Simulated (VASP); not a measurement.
# AlAs (F-43m) in VASP: notebook

The runs below take AlAs through single point, with RPBE+D4, BLYP, PBE exchange alone.

Program: VASP 6.6.1. These are calculated values, not measurements. Logs are shortened: lines on timing, memory, paths and dates and some standing lists are left out, and cuts for length are marked.

**What was measured.**

From a printed reference work, data compilation, for a bulk crystal of AlAs at 4 K: band gap 2.229 ± 0.001 eV (an exciton energy, a little under the gap).

How close the calculation comes is told below.

## Step 1: The cell of the first run

It takes space group F-43m (No. 216, cubic). The conventional cell has a = 5.772 Å, b = 5.772 Å, c = 5.772 Å, α = 90.00°, β = 90.00°, γ = 90.00°. Within 3.3 Å of As (site symmetry -43m) lie 4 Al at 2.50 Å. Within 3.3 Å of Al (site symmetry -43m) lie 4 As at 2.50 Å.

## Step 2: Single point, RPBE+D4

Input file INCAR:

```
SYSTEM = AlAs
PREC = Accurate
ENCUT = 500
EDIFF = 1E-6
ISMEAR = -1
SIGMA = 0.05
LREAL = .False.
LASPH = .True.
NELM = 120
ALGO = Normal
ISIF = 2
LWAVE = .False.
LCHARG = .False.
GGA = RP
IVDW = 13
NBANDS = 11
GGA_COMPAT = .False.
```

Input file KPOINTS:

```
Automatic mesh
0
Gamma
  8 8 8
  0 0 0
```

Input file POSCAR:

```
AlAs
1.0
    0.0000000000      2.8859121326      2.8859121326
    2.8859121326      0.0000000000      2.8859121326
    2.8859121326      2.8859121326      0.0000000000
As Al
1 1
Direct
    0.7500000000      0.7500000000      0.7500000000
    0.0000000000      0.0000000000      0.0000000000
```

Potentials or basis: VASP PAW PBE potentials, release 64 (As, Al).

Launch:

```sh
$ cat potpaw_PBE.64/As/POTCAR potpaw_PBE.64/Al/POTCAR > POTCAR
$ mpirun -np 1 vasp_std > vasp.out
```

OUTCAR:

```text
SYSTEM = AlAs
   PREC = Accurate
   ENCUT = 500
   EDIFF = 1E-6
   ISMEAR = -1
   LREAL = .False.
   LASPH = .True.
   NELM = 120
   ISIF = 2
   GGA = RP
   IVDW = 13

 ion  position               nearest neighbor table
   1  0.750  0.750  0.750-   2 2.50   2 2.50   2 2.50   2 2.50
   2  0.000  0.000  0.000-   1 2.50   1 2.50   1 2.50   1 2.50

  LATTYP: Found a face centered cubic cell.
 ALAT       =     5.7718242652

  Lattice vectors:

 A1 = (   0.0000000000,   2.8859121326,   2.8859121326)
 A2 = (   2.8859121326,   0.0000000000,   2.8859121326)
 A3 = (   2.8859121326,   2.8859121326,   0.0000000000)

Analysis of symmetry for initial positions (statically):
=====================================================================
 Subroutine PRICEL returns:
 Original cell was already a primitive cell.

 Routine SETGRP: Setting up the symmetry group for a
 face centered cubic supercell.

 Subroutine GETGRP returns: Found 24 space group operations
 (whereof 24 operations were pure point group operations)
 out of a pool of 48 trial point group operations.

The static configuration has the point symmetry T_d .

Analysis of symmetry for dynamics (positions and initial velocities):
=====================================================================
 Subroutine PRICEL returns:
 Original cell was already a primitive cell.

 Routine SETGRP: Setting up the symmetry group for a
 face centered cubic supercell.

 Subroutine GETGRP returns: Found 24 space group operations
 (whereof 24 operations were pure point group operations)
 out of a pool of 48 trial point group operations.

The dynamic configuration has the point symmetry T_d .

 Subroutine INISYM returns: Found 24 space group operations
 (whereof 24 operations are pure point group operations),
 and found     1 'primitive' translations

----------------------------------------------------------------------------------------

                                     Primitive cell

  volume of cell :      48.0706

  direct lattice vectors                    reciprocal lattice vectors
     0.000000000  2.885912133  2.885912133    -0.173255448  0.173255448  0.173255448
     2.885912133  0.000000000  2.885912133     0.173255448 -0.173255448  0.173255448
     2.885912133  2.885912133  0.000000000     0.173255448  0.173255448 -0.173255448

  length of vectors
     4.081296078  4.081296078  4.081296078     0.300087239  0.300087239  0.300087239

  position of ions in fractional coordinates (direct lattice)
     0.750000000  0.750000000  0.750000000
     0.000000000  0.000000000  0.000000000

  ion indices of the primitive-cell ions
   primitive index   ion index
                 1           1
                 2           2

----------------------------------------------------------------------------------------

 KPOINTS: Automatic mesh

Automatic generation of k-mesh.
 Grid dimensions read from file:
 generate k-points for:    8    8    8

 Generating k-lattice:

  Cartesian coordinates                     Fractional coordinates (reciprocal lattice)
    -0.021656931  0.021656931  0.021656931     0.125000000  0.000000000  0.000000000
     0.021656931 -0.021656931  0.021656931     0.000000000  0.125000000  0.000000000
     0.021656931  0.021656931 -0.021656931     0.000000000  0.000000000  0.125000000

  Length of vectors
     0.037510905  0.037510905  0.037510905

  Shift w.r.t. Gamma in fractional coordinates (k-lattice)
     0.000000000  0.000000000  0.000000000

 Subroutine IBZKPT returns following result:
 ===========================================

 Found     29 irreducible k-points:

 Following reciprocal coordinates:
            Coordinates               Weight
  0.000000  0.000000  0.000000      1.000000
  0.125000  0.000000  0.000000      8.000000
  0.250000  0.000000  0.000000      8.000000
  0.375000  0.000000  0.000000      8.000000
  0.500000  0.000000  0.000000      4.000000
  0.125000  0.125000  0.000000      6.000000
[... 16 lines left out ...]
  0.500000  0.250000  0.125000     48.000000
 -0.375000  0.250000  0.125000     24.000000
 [... further k-points ...]
   k-points           NKPTS =     29   k-points in BZ     NKDIM =     29   number of bands    NBANDS=     11
   number of dos      NEDOS =    301   number of ions     NIONS =      2
   total plane-waves  NPLWV =  27000
   dimension x,y,z NGX =    30 NGY =   30 NGZ =   30
   dimension x,y,z NGXF=    60 NGYF=   60 NGZF=   60
   ions per type =               1   1
   NGX,Y,Z   is equivalent  to a cutoff of  12.22, 12.22, 12.22 a.u.
   NGXF,Y,Z  is equivalent  to a cutoff of  24.44, 24.44, 24.44 a.u.
 SYSTEM =  AlAs
   PREC   = accura    normal or accurate (medium, high low for compatibility)
   ISTART =      0    job   : 0-new  1-cont  2-samecut
   ICHARG =      2    charge: 1-file 2-atom 10-const
   ISPIN  =      1    spin polarized calculation?
   LNONCOLLINEAR =      F non collinear calculations
   LSORBIT =      F    spin-orbit coupling
   LASPH  =      T    aspherical Exc in radial PAW
   ENCUT  =  500.0 eV  36.75 Ry    6.06 a.u.   7.44  7.44  7.44*2*pi/ulx,y,z
   NELM   =    120;   NELMIN=  2; NELMDL= -5     # of ELM steps
   EDIFF  = 0.1E-05   stopping-criterion for ELM
   LREAL  =      F    real-space projection
   EDIFFG = 0.1E-04   stopping-criterion for IOM
   NSW    =      0    number of steps for IOM
   IBRION =     -1    ionic relax: 0-MD 1-quasi-New 2-CG
   NFREE  =      0    steps in history (QN), initial steepest desc. (CG)
   ISIF   =      2    stress and relaxation
   ISYM   =      2    0-nonsym 1-usesym 2-fastsym
   POTIM  = 0.5000    time-step for ionic-motion
   TEBEG  =    0.0;   TEEND  =   0.0 temperature during run
   PSTRESS=    0.0 pullay stress
   NELECT =       8.0000    total number of electrons
   NUPDOWN=      -1.0000    fix difference up-down
   EMIN   =  10.00;   EMAX   =-10.00  energy-range for DOS
   EFERMI =   0.00;   METHOD = LEGACY
   ISMEAR =    -1;   SIGMA  =   0.05  broadening in eV -4-tet -1-fermi 0-gaus
   EFERMI_NEDOS =   21; number of points for ismear=-14 and -15
   IALGO  =     38    algorithm
   IMIX   =      4    mixing-type and parameters
     AMIX     =   0.40;   BMIX     =  1.00
     AMIX_MAG =   1.60;   BMIX_MAG =  1.00
  volume/ion in A,a.u.               =      24.04       162.20
  Fermi-wavevector in a.u.,A,eV,Ry     =   0.900489  1.701677 11.032697  0.810880
  Thomas-Fermi vector in A             =   2.023453
   LORBIT       =      0    0 simple, 1 ext, 2 COOP (PROOUT), +10 PAW based schemes
   GGA     = RP    functional components
   LHFCALC =     F    Hartree Fock is set to
   AEXX    =    0.0000 exact exchange contribution
   IVDW    =    13    specifies the selected vdW correction
   LEPSILON=     F    determine dielectric tensor
   LRPA    =     F    only Hartree local field effects (RPA)
 non-spin polarized calculation
  energy-cutoff  :      500.00
  volume of cell :       48.07
 maximum number of plane-waves:      1243
 NGX is ok and might be reduce to    30
   NGX = 15   NGY = 15   NGZ = 15

 number of electron       7.9999999 magnetization

 Free energy of the ion-electron system (eV)
  ---------------------------------------------------
  ext. energy  EPLUGINS =         0.00000000
  ---------------------------------------------------
  free energy    TOTEN  =        -8.82138360 eV

  energy without entropy =       -8.82138360  energy(sigma->0) =       -8.82138360

 E-fermi :   4.3115     XC(G=0):  -8.6867

 val. band max:        3.4950386485   @ k =   0.0000   0.0000   0.0000
 cond. band min:       5.1113304889   @ k =   0.5000   0.5000   0.0000
 fundamental gap:      1.6162918405
 Fermi energy:         4.3115042288

 k-point     1 :       0.0000    0.0000    0.0000
  band No.  band energies     occupation
      1      -8.0172      2.00000
      2       3.4950      2.00000
      3       3.4950      2.00000
      4       3.4950      2.00000
      5       5.2329      0.00000
      6       7.7116      0.00000
      7       7.7116      0.00000
      8       7.7116      0.00000
      9      12.2844      0.00000
     10      12.3700      0.00000
     11      12.3700      0.00000

 k-point     2 :       0.1250    0.0000    0.0000
  band No.  band energies     occupation
      1      -7.8757      2.00000
      2       2.0987      2.00000
      3       3.3438      2.00000
      4       3.3438      2.00000
      5       6.0358      0.00000
      6       7.9784      0.00000
      7       7.9784      0.00000
      8       8.0661      0.00000
      9      11.8258      0.00000
     10      11.8258      0.00000
     11      12.9798      0.00000

 k-point     3 :       0.2500    0.0000    0.0000
  band No.  band energies     occupation
      1      -7.4857      2.00000
      2       0.2429      2.00000
      3       3.0429      2.00000
      4       3.0429      2.00000
      5       5.9583      0.00000
      6       8.3253      0.00000
      7       8.3253      0.00000
      8       9.7013      0.00000
      9      11.7240      0.00000
     10      11.7240      0.00000
     11      12.8825      0.00000

 k-point     4 :       0.3750    0.0000    0.0000
  band No.  band energies     occupation
      1      -6.9887      2.00000
      2      -1.2049      2.00000
      3       2.8008      2.00000
      4       2.8008      2.00000
      5       5.6445      0.00000
      6       8.2578      0.00000
      7       8.2578      0.00000
      8      11.1246      0.00000
      9      12.9350      0.00000
     10      12.9350      0.00000
     11      13.0331      0.00000

 k-point     5 :       0.5000    0.0000    0.0000
  band No.  band energies     occupation
      1      -6.7286      2.00000
      2      -1.7905      2.00000
      3       2.7125      2.00000
      4       2.7125      2.00000
      5       5.5217      0.00000
      6       8.1607      0.00000
      7       8.1607      0.00000
      8      11.2719      0.00000
      9      14.3899      0.00000
     10      14.8170      0.00000
     11      14.8170      0.00000
[... 211 lines left out ...]
 k-point    21 :       0.5000    0.5000    0.0000
  band No.  band energies     occupation
      1      -6.2315      2.00000
      2      -1.7081      2.00000
      3       1.4571      2.00000
      4       1.4571      2.00000
      5       5.1113      0.00000
      6       5.8636      0.00000
      7      13.4439      0.00000
      8      13.4439      0.00000
      9      14.7887      0.00000
     10      15.7365      0.00000
     11      15.7365      0.00000

 k-point    22 :       0.3750    0.2500    0.1250
  band No.  band energies     occupation
      1      -7.1608      2.00000
      2      -0.1480      2.00000
      3       1.6790      2.00000
      4       2.5786      2.00000
      5       7.0837      0.00000
      6       7.5538      0.00000
      7       8.8087      0.00000
      8       9.8463      0.00000
      9      11.4874      0.00000
     10      13.7116      0.00000
     11      15.2363      0.00000

 k-point    23 :       0.5000    0.2500    0.1250
  band No.  band energies     occupation
      1      -6.7161      2.00000
      2      -1.0888      2.00000
      3       1.1235      2.00000
      4       2.2270      2.00000
      5       7.1143      0.00000
      6       7.8973      0.00000
      7       9.1849      0.00000
      8      10.2127      0.00000
      9      12.6058      0.00000
     10      13.8207      0.00000
     11      15.4707      0.00000

 k-point    24 :      -0.3750    0.2500    0.1250
  band No.  band energies     occupation
      1      -6.4907      2.00000
      2      -1.5251      2.00000
      3       0.9750      2.00000
      4       2.0584      2.00000
      5       7.0782      0.00000
      6       7.7552      0.00000
      7       9.9812      0.00000
      8      10.9709      0.00000
      9      11.6913      0.00000
     10      14.3188      0.00000
     11      15.5490      0.00000

 [... further k-points ...]

------------------------ aborting loop because EDIFF is reached ----------------------------------------

  DFT-D4 for vdW energy calculation

  Edisp (eV):   -1.17311

  FORCE on cell =-STRESS in cart. coord.  units (eV):
  Direction    XX          YY          ZZ          XY          YZ          ZX
  --------------------------------------------------------------------------------------
  -------------------------------------------------------------------------------------
  Total      -1.38645    -1.38645    -1.38645     0.00000     0.00000     0.00000
  in kB     -46.20995   -46.20995   -46.20995     0.00000     0.00000     0.00000
  external pressure =      -46.21 kB  Pullay stress =        0.00 kB

 VOLUME and BASIS-vectors are now :
 -----------------------------------------------------------------------------
  energy-cutoff  :      500.00
  volume of cell :       48.07
      direct lattice vectors                 reciprocal lattice vectors
     0.000000000  2.885912133  2.885912133    -0.173255448  0.173255448  0.173255448
     2.885912133  0.000000000  2.885912133     0.173255448 -0.173255448  0.173255448
     2.885912133  2.885912133  0.000000000     0.173255448  0.173255448 -0.173255448

 POSITION                                       TOTAL-FORCE (eV/Angst)
 -----------------------------------------------------------------------------------
      4.32887      4.32887      4.32887         0.000000      0.000000      0.000000
      0.00000      0.00000      0.00000        -0.000000     -0.000000     -0.000000
 -----------------------------------------------------------------------------------
    total drift:                               -0.000000     -0.000000     -0.000000

  FREE ENERGIE OF THE ION-ELECTRON SYSTEM (eV)
  ---------------------------------------------------
  free  energy   TOTEN  =        -9.9944926671 eV

  energy  without entropy=       -9.9944926647  energy(sigma->0) =       -9.99449267
```

It took 36 s on 1 thread of AMD EPYC 7R13, shared host; peak memory 0.14 GiB.

Results:

```
Free energy                : -9.9945 eV
Pressure                   : -4.6 GPa
Band gap on the k mesh     : 1.62 eV, indirect (least direct gap 1.74 eV)
Dispersion energy per atom : -0.587 eV
```

Caveat: the PAW data sets were made with another functional, which shifts forces and pressure a little. A k mesh can miss the band edges.

(Continued in part 2 of 2.)
